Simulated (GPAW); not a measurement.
A run of GPAW 26.7.0 is set up as follows.

run.py

```python
from ase.calculators.mixing import SumCalculator
from ase.eos import EquationOfState
from ase.io import Trajectory, read
from ase.units import GPa
from dftd4.ase import DFTD4
from gpaw import GPAW, PW

atoms = read('POSCAR')

traj = Trajectory('eos.traj', 'w')
volumes, energies = [], []
for x in [0.94, 0.96, 0.98, 1.0, 1.02, 1.04, 1.06]:
    a = atoms.copy()
    a.set_cell(atoms.cell * x**(1 / 3), scale_atoms=True)
    calc = GPAW(mode=PW(600),
                xc='MGGA_X_REVTPSS+MGGA_C_REVTPSS',
                kpts={'size': (8, 8, 8), 'gamma': True},
                occupations={'name': 'fermi-dirac', 'width': 0.05},
                nbands=11,
                convergence={'density': 1e-05, 'energy': 1e-05},
                eigensolver='davidson',
                maxiter=150,
                txt=f'eos-{x:.2f}.txt')
    a.calc = SumCalculator([calc, DFTD4(method='revtpss')])
    energies.append(a.get_potential_energy())
    volumes.append(a.get_volume())
    p = -a.get_stress()[:3].mean() / GPa
    calc.write(f'eos-{x:.2f}.gpw')
    traj.write(a)
    print(f'{x:.2f} {volumes[-1]:10.4f} A^3 {energies[-1]:14.6f} eV {p:9.3f} GPa', flush=True)

v0, e0, B = EquationOfState(volumes, energies, eos='birchmurnaghan').fit()
print(f'V0 = {v0:.4f} A^3, E0 = {e0:.6f} eV, B0 = {B / GPa:.2f} GPa')
```

The input POSCAR:

```
GaAs
1.0
    0.0000000000      2.8268500000      2.8268500000
    2.8268500000      0.0000000000      2.8268500000
    2.8268500000      2.8268500000      0.0000000000
As Ga
1 1
Direct
    0.7500000000      0.7500000000      0.7500000000
    0.0000000000      0.0000000000      0.0000000000
```

Potentials or basis: GPAW PAW data sets (gpaw-data 1.2.1), pw.

Launch:

```sh
$ OMP_NUM_THREADS=1 python run.py
```

(1) What does it give for the bulk modulus?

(2) What does it give for the equilibrium volume?

## Answers

(1) 79 GPa (rough).

(2) 22.24 Å³/atom (rough: see the caveat).

Caveat: the PAW data sets were made with another functional, which shifts forces and pressure a little.

Timing: the revTPSS+D4 equation of state behind this (2 atoms in its input) took 4.1 min on one thread of AMD EPYC 7B13 (Zen 3). The host was shared, so the time is rough.
